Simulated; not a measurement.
## Mg3Zn: energy above lowest point against volume scale

All results are calculated. Free energy against uniform scaling of the volume at fixed shape and fractions; periodic cell, basis, potentials, k mesh and filling as listed.

The cell before it is scaled or strained (space group Fm-3m, No. 225):
```
Mg3Zn
1.0
      0.0000     3.4337     3.4337
      3.4337     0.0000     3.4337
      3.4337     3.4337     0.0000
Mg Zn
3 1
Direct
  0.50000 0.50000 0.50000
  0.25000 0.25000 0.25000
  0.75000 0.75000 0.75000
  0.00000 0.00000 0.00000
```

Settings of every row: functional PBE; dispersion none; potentials PAW; wave cutoff 470 eV; density cutoff 1880 eV; k mesh 6x6x6; k shift 0x0x0; occupations fermi dirac; smearing width 0.3 eV; spin none; SCF threshold exponent -6.

Limits: coarse k mesh, up to 40 meV an atom off; wide smearing; the cell comes from a prototype or a list of computed structures and needn't be the stable phase.

| row | volume scale | V (Å³/atom) | energy above lowest point (meV/atom) |
| --- | --- | --- | --- |
| 1 | 0.94 | 19.028 | 12.9 |
| 2 | 0.96 | 19.432 | 6.2 |
| 3 | 0.98 | 19.837 | 2 |
| 4 | 1 | 20.242 | 0 |
| 5 | 1.02 | 20.647 | 0 |
| 6 | 1.04 | 21.052 | ? |
| 7 | 1.06 | 21.457 | 5.2 |

Question: what energy above lowest point should row 6 give?

Worked fit of energy above lowest point. Take u = (V_r/V)^(2/3) − 1 with V_r = 20.04 Å³ an atom, which is twice the finite (Eulerian) strain; such expansions in the strain, on which the Birch-Murnaghan equation of state is built, carry the rest volume and the bulk modulus. The shown rows have u = 0.03515, 0.02075, 0.00681, -0.00666, -0.0197, -0.04453. Least squares give energy above lowest point = 0.73 + 146.9 × u + 5618 × u² + 1435 × u³ meV/atom; a parabola predicts inner rows, each left out in turn, worse (root mean square 0.029 against 0.015 meV/atom). All shown rows lie on it to the printed digit. Its lowest point lies at u = -0.0131, or V = 20.44 Å³ an atom, and the curvature there gives the bulk modulus at fixed shape and fractions, B = (4/9)(1 + u)² E″(u)/V = 37.7 GPa. The withheld row has u = -0.03231, so the fit gives 0.73 + 146.9 × (-0.03231) + 5618 × (-0.03231)² + 1435 × (-0.03231)³ = 1.8 meV/atom.

The calculation gave 1.8 meV/atom. The fit meets it to the printed digit.

Timing: 7 timed runs behind this (inputs of 4 atoms) took 0.77 to 0.94 s of wall time each (median 0.86 s), on one thread of Intel Xeon 6975P-C (Granite Rapids). The hosts were shared, and the program was a development build.
